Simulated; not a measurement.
# GaSe (R3m): notebook

The runs below take GaSe through band structure, with PBEsol, LDA.

Program: an electronic-structure code. These are calculated values, not measurements. Logs are shortened: lines on timing, memory, paths and dates and some standing lists are left out, and cuts for length are marked.

## 1. The crystal as given

Symmetry: R3m, No. 160, trigonal system. Conventional cell: a = 3.774 Å, b = 3.774 Å, c = 26.114 Å, α = 90.00°, β = 90.00°, γ = 120.00°. Se (site symmetry 3m) is surrounded by 3 Ga at 2.47 Å. Se (site symmetry 3m) is surrounded by 3 Ga at 2.47 Å. Ga (site symmetry 3m) has 1 Ga at 2.44 Å and 3 Se at 2.47 Å as nearest neighbours. Ga (site symmetry 3m) has 1 Ga at 2.44 Å and 3 Se at 2.47 Å as nearest neighbours.

Measurements of this composition are mostly on another form, of space group No. 187.

## 2. Band structure, PBEsol

Contents of input.yaml:

```yaml
crystal:
  lattice:
    - [1.8870902652, 1.0895120726, 8.7046986292]
    - [-1.8870902652, 1.0895120726, 8.7046986292]
    - [0.0, -2.1790241452, 8.7046986292]
  atoms:
    - { symbol: Se, position: [0.57597467, 0.57597467, 0.57597467] }
    - { symbol: Se, position: [0.75767237, 0.75767237, 0.75767237] }
    - { symbol: Ga, position: [0.95353952, 0.95353952, 0.95353952] }
    - { symbol: Ga, position: [0.04681344, 0.04681344, 0.04681344] }
kpoints:
  mp_grid: { grid: [8, 8, 8] }
  band_path:
    path:
      - [0.0, 0.0, 0.0]
      - [0.5, 0.0, 0.0]
      - [0.5, 0.1771106304, -0.1771106304]
    npoints: 6
scf:
  occupations: { method: fermi_dirac, width: 0.05 }
hamiltonian:
  xc: pbesol
  pseudopotentials: { kind: all_electron, lapw: { basis_error: 0.002 } }
output:
  forces: true
  stress: true
  eigenvalues: true
```

Potentials or basis: all-electron LAPW, scalar-relativistic.

On the command line:

```console
$ dft run input.yaml --threads 2 --pin off --max-ram 8192MiB --backend cpu --events-out ev --progress --plain --runs-dir out
```

Output:

```text
Warning: RAYON_NUM_THREADS=2 ignored (pool sized by the plan → 2); use --threads N
LAPW: plane waves up to 8.895 Å⁻¹, error target 2.0e-3 eV per atom; small_component_spin mean_spin; Ga in spheres of 1.218 Å, 21 of its electrons in bands, Dirac shells []; Se in spheres of 1.218 Å, 24 of its electrons in bands, Dirac shells [] (how accurate: hamiltonian.pseudopotentials.lapw.basis_error, Limitations)
Engine: dft, x86_64-unknown-linux-gnu
Pseudopotentials: kind: all_electron
Pseudopotential: Se, LAPW, valence charge 24, lapw/all_electron/scalar/gaussian/Se, Koelling and Harmon's equation, gaussian nucleus
Pseudopotential: Ga, LAPW, valence charge 21, lapw/all_electron/scalar/gaussian/Ga, Koelling and Harmon's equation, gaussian nucleus
Functional definition: PBEsol
  exchange = pbesol_x
  correlation = pbesol_c
Crystal: 4 atoms, lattice volume = 107.382 Å³
Basis set: ecut = 301.4636455999874 eV, 1291 PW (Γ), FFT grids on a1−a3, a2−a3, a3, exchange–correlation at level 2
Bands: 54, of which v1, the nominal top of the filled ones, is band 45 counted from 1 (44 counted from 0)
Symmetry: 6 space group operations
Space group: R3m (ITA 160), of the structure as read, at distance tolerance 4.8e-5 Å
k-points: 65 of 512 (time reversal used)
Non-local potential: Se, projectors of the file, none
Non-local potential: Ga, projectors of the file, none
Initial density: superposition of atomic densities (chi_scale 0.1, normalization cell, long waves 73 % of neutral atoms (reshape's long-wave potential 1.73 eV rms, cloud 2.42 Å wide))
Initial wavefunctions: plane waves of lowest kinetic energy (no species holds an atomic orbital)
Functional: x = pbesol(κ = 0.804, μ = 0.12345679012345678), c = pbesol(β = 0.046)
iter 1 solved again at ethr=9.08e-4 eV; its pass at ethr=1.00e-1 eV (dr2=8.17e-1 eV) is discarded
SCF iter   1: F=—  HF=-237884.212728 eV  |F-HF|=—  |Δ(HF+E_count)|=         —  Δρ=2.48e-2  dr2=8.19e-1  ethr=9.08e-4  ⟨swp⟩=2.1  Hψ=21804  notcnv=0
preconditioner: auto → Resta (q_TF=auto, 2.649 Å⁻¹)  ε∞=3.0  [insulator: Δε(μ)=1.467 eV  Ē_g=15.447 eV  σ=0.050 eV  W_gap=1.00  n_scr=36 (ndim 8)  ℏωp=22.1 eV  f_vac=0.221  D(μ)=0.00/eV (n_scr^D=0)  ε∞_Penn≈3.0]
SCF iter   2: F=—  HF=-237883.986791 eV  |F-HF|=—  |Δ(HF+E_count)|=   2.26e-1  Δρ=1.32e-2  dr2=2.50e-1  ethr=9.08e-4  ⟨swp⟩=2.0  Hψ=10723  notcnv=0
SCF iter   3: F=—  HF=-237883.944528 eV  |F-HF|=—  |Δ(HF+E_count)|=   4.23e-2  Δρ=6.20e-3  dr2=5.94e-2  ethr=2.78e-4  ⟨swp⟩=2.0  Hψ=10714  notcnv=0
iter 4 solved again at ethr=6.23e-6 eV; its pass at ethr=6.60e-5 eV (dr2=5.61e-3 eV) is discarded
SCF iter   4: F=—  HF=-237883.923679 eV  |F-HF|=—  |Δ(HF+E_count)|=   2.08e-2  Δρ=1.70e-3  dr2=5.60e-3  ethr=6.23e-6  ⟨swp⟩=2.0  Hψ=17307  notcnv=0
SCF iter   5: F=—  HF=-237883.924845 eV  |F-HF|=—  |Δ(HF+E_count)|=         —  Δρ=4.94e-4  dr2=5.18e-4  ethr=6.22e-6  ⟨swp⟩=2.4  Hψ=10208  notcnv=0
the basis was enlarged: its passes take 221.9 KiB over the memory plan, 2 of 2 planned eigensolver slots
SCF iter   6: F=—  HF=-237883.924981 eV  |F-HF|=—  |Δ(HF+E_count)|=   1.36e-4  Δρ=2.66e-4  dr2=1.06e-4  ethr=5.76e-7  ⟨swp⟩=3.0  Hψ=10371  notcnv=0
SCF iter   7: F=—  HF=-237883.925132 eV  |F-HF|=—  |Δ(HF+E_count)|=   1.51e-4  Δρ=8.75e-5  dr2=1.25e-5  ethr=1.18e-7  ⟨swp⟩=3.0  Hψ=10540  notcnv=0
SCF iter   8: F=—  HF=-237883.925154 eV  |F-HF|=—  |Δ(HF+E_count)|=   2.22e-5  Δρ=3.20e-5  dr2=2.14e-6  ethr=1.39e-8  ⟨swp⟩=3.0  Hψ=10548  notcnv=0
SCF iter   9: F=—  HF=-237883.925159 eV  |F-HF|=—  |Δ(HF+E_count)|=   4.76e-6  Δρ=1.04e-5  dr2=2.19e-7  ethr=2.38e-9  ⟨swp⟩=3.0  Hψ=10671  notcnv=0
SCF iter  10: F=-237883.925160 eV  HF=-237883.925160 eV  |F-HF|=1.26e-7  |Δ(HF+E_count)|=   8.32e-7  Δρ=4.34e-6  dr2=3.91e-8  ethr=2.43e-10  ⟨swp⟩=3.0  Hψ=10685  notcnv=0
SCF 1 converged in 10 iterations: F = -237883.925160 eV  dr2 = 3.91e-8
NSCF: frozen V_eff on 13 k-points
SCF converged after 10 iterations
Free energy (F): -237883.925160 eV
Harris-Foulkes:  -237883.925160 eV  (|F-HF|=1.26e-7)
Internal energy: -237883.925160 eV  (E = F + TS)
E sigma→0 (E₀):  -237883.925160 eV
Entropy (-TS):   -0.000000 eV (-0.000 meV/atom)
Fermi energy:    7.441647 eV
--- Per-component energies (eV) ---
  E_band       = -5018.658707
  E_kinetic    = 243069.721896
  E_xc         = -8737.970495
  E_electrostatic = -472215.676561  (all electrons and nuclei)
  E_smearing   = -0.000000  (= −TS)
  E_closure    = 0.000000  (closes the sum)
  E_atoms      = -237867.346055  (free atoms, spherical and without spin; not in F)
  Σ components = -237883.925160   (vs F -237883.925160, Δ=0.00e0)
  Basis errors (estimates in eV, not in F): energy 7.2e-4 per atom: plane waves 6.3e-4 (3.8e-4 summed), levels above the bands 2.0e-70, relativity 4.5e-8, radial functions 8.2e-5, core shells 1.7e-9; eigenvalues (radial functions only) 1.5e-6; not estimated: angular momenta, meshes, grids; target (lapw.basis_error) 2.0e-3; muffin-tin radii Ga 1.218 Å, Se 1.218 Å
--- Forces (eV/Å), atoms counted from 1 ---
  atom   1  Se     0.00000000     0.00000000    -0.04323855
  atom   2  Se     0.00000000     0.00000000     0.05079646
  atom   3  Ga     0.00000000    -0.00000000     0.04214547
  atom   4  Ga     0.00000000    -0.00000000    -0.04971330
  max |Σ_I F_I| component: 9.92e-6 eV/Å
--- Stress (GPa, compression-positive) ---
       -0.746191       0.000000       0.000000
        0.000000      -0.746191      -0.000000
        0.000000      -0.000000      -0.117865
  P = ⅓ Tr σ = -0.5367 GPa (-5.367 kbar)
--- Band table (eV; the first three rows and the last of 65) ---
  k-point 0: bands = ["-200.4834", "-200.4809", "-140.1650", "-140.1650", "-140.1624", "-140.1624", "-140.1130", "-140.1108", "-136.2940", "-136.2914", "-87.2147", "-87.2147", "-87.2122", "-87.2122", "-87.1667", "-87.1504", "-40.6114", "-40.6114", "-40.6087", "-40.6087", "-40.5694", "-40.5694", "-40.5670", "-40.5670", "-40.5543", "-40.5520", "-7.9993", "-7.8668", "-7.8668", "-7.8036", "-7.8036", "-7.8020", "-7.8020", "-7.6600", "-7.6485", "-7.6485", "-7.0273", "-6.7407", "0.2009", "3.2536", "5.7486", "5.7486", "5.8590", "5.8590", "5.8614", "8.6290", "9.2285", "11.0772", "11.0772", "12.4598", "12.4598", "13.3362", "13.6314", "15.6214"]
  k-point 1: bands = ["-200.4834", "-200.4809", "-140.1650", "-140.1650", "-140.1624", "-140.1624", "-140.1130", "-140.1108", "-136.2940", "-136.2914", "-87.2147", "-87.2147", "-87.2122", "-87.2122", "-87.1667", "-87.1504", "-40.6114", "-40.6113", "-40.6087", "-40.6086", "-40.5694", "-40.5694", "-40.5670", "-40.5670", "-40.5543", "-40.5519", "-8.0015", "-7.9073", "-7.8652", "-7.8520", "-7.8059", "-7.7989", "-7.7960", "-7.6821", "-7.6496", "-7.6028", "-6.8450", "-6.5824", "0.2869", "3.1119", "4.5864", "5.0070", "5.4943", "5.6321", "6.1139", "9.3778", "9.8227", "10.6790", "11.3617", "12.0726", "12.9230", "13.3624", "13.6529", "15.4174"]
  k-point 2: bands = ["-200.4834", "-200.4809", "-140.1650", "-140.1650", "-140.1624", "-140.1624", "-140.1130", "-140.1108", "-136.2940", "-136.2914", "-87.2147", "-87.2147", "-87.2122", "-87.2122", "-87.1667", "-87.1504", "-40.6114", "-40.6111", "-40.6087", "-40.6084", "-40.5695", "-40.5694", "-40.5671", "-40.5670", "-40.5541", "-40.5518", "-8.0257", "-7.9524", "-7.9295", "-7.8632", "-7.8130", "-7.7863", "-7.7806", "-7.6920", "-7.6522", "-7.5635", "-6.3921", "-6.1754", "0.3553", "2.2213", "3.2541", "4.4707", "4.9858", "5.1665", "6.0852", "8.9680", "9.4684", "11.3633", "11.7281", "11.7488", "13.3714", "13.8304", "14.3583", "15.0305"]
  k-point 64: bands = ["-200.4834", "-200.4809", "-140.1650", "-140.1650", "-140.1624", "-140.1624", "-140.1130", "-140.1108", "-136.2940", "-136.2914", "-87.2147", "-87.2147", "-87.2122", "-87.2122", "-87.1667", "-87.1504", "-40.6114", "-40.6114", "-40.6087", "-40.6087", "-40.5694", "-40.5694", "-40.5670", "-40.5670", "-40.5543", "-40.5520", "-7.9991", "-7.8668", "-7.8668", "-7.8036", "-7.8036", "-7.8020", "-7.8020", "-7.6627", "-7.6485", "-7.6485", "-6.9821", "-6.7892", "0.3406", "2.7814", "5.7264", "5.7264", "5.8832", "5.8832", "6.7711", "8.0329", "9.2201", "11.0593", "11.0593", "12.4876", "12.4876", "12.8181", "14.7281", "15.1201"]
```

Run time: 73 s. Hardware: 2 threads of AMD EPYC 7R13 (Zen 3), shared host; peak memory 0.76 GiB.

Results:

| Quantity | Value |
| --- | --- |
| Free energy | -237883.9252 eV |
| Pressure | -0.5 GPa |
| Largest force | 0.051 eV/Å |
| Band gap on the k mesh | 1.26 eV, direct |
| Band gap along the path | 2.32 eV, indirect (least direct gap 2.77 eV) |

Forces on the atoms (eV/Å):
```
Se   0.000  0.000 -0.043
Se   0.000  0.000  0.051
Ga   0.000  0.000  0.042
Ga   0.000  0.000 -0.050
```

Stress tensor (GPa, compression positive):
```
-0.75  0.00  0.00
 0.00 -0.75  0.00
 0.00  0.00 -0.12
```

Levels at the corners of the path, in eV from the valence-band top:
```
point  band 42  band 43  band 44  band 45  band 46  band 47  band 48  band 49
    Γ    -0.40    -0.29    -0.29    -0.28     2.48     3.08     4.93     4.93
    L    -1.73    -1.51    -1.44    -1.11     2.32     2.63     4.67     4.73
   B1    -3.29    -1.92    -1.35    -1.19     2.76     3.63     4.93     5.79
```

PBEsol gaps usually lie below the measured ones, often by a third to a half.

## 3. Band structure, LDA

Edit input.yaml of step 2 so:

```diff
@@ -21,3 +21,3 @@
 hamiltonian:
-  xc: pbesol
+  xc: lda
   pseudopotentials: { kind: all_electron, lapw: { basis_error: 0.002 } }
```

Potentials or basis: all-electron LAPW, scalar-relativistic.

On the command line:

```console
$ dft run input.yaml --threads 2 --pin off --max-ram 8192MiB --backend cpu --events-out ev --progress --plain --runs-dir out
```

It took 68 s on 2 threads of AMD EPYC 7R13 (Zen 3), shared host; peak memory 0.75 GiB.

It converged, with:

```
Free energy             : -237729.8652 eV
Pressure                : -2.2 GPa
Largest force           : 0.138 eV/Å
Band gap on the k mesh  : 1.11 eV, direct
Band gap along the path : 2.29 eV, indirect (least direct gap 2.66 eV)
```

Forces in eV/Å, atoms in the order of the input:
```
Se   0.000  0.000  0.138
Se   0.000  0.000 -0.131
Ga   0.000  0.000  0.010
Ga   0.000  0.000 -0.017
```

Stress tensor (GPa, compression positive):
```
-2.41  0.00  0.00
 0.00 -2.41  0.00
 0.00  0.00 -1.89
```

Levels at the corners of the path, in eV from the valence-band top:
| point | band 42 | band 43 | band 44 | band 45 | band 46 | band 47 | band 48 | band 49 |
| --- | --- | --- | --- | --- | --- | --- | --- | --- |
| Γ | -0.37 | -0.31 | -0.26 | -0.26 | 2.40 | 3.03 | 4.92 | 4.92 |
| L | -1.70 | -1.48 | -1.41 | -1.10 | 2.29 | 2.59 | 4.67 | 4.71 |
| B1 | -3.26 | -1.88 | -1.34 | -1.16 | 2.76 | 3.55 | 4.91 | 5.76 |
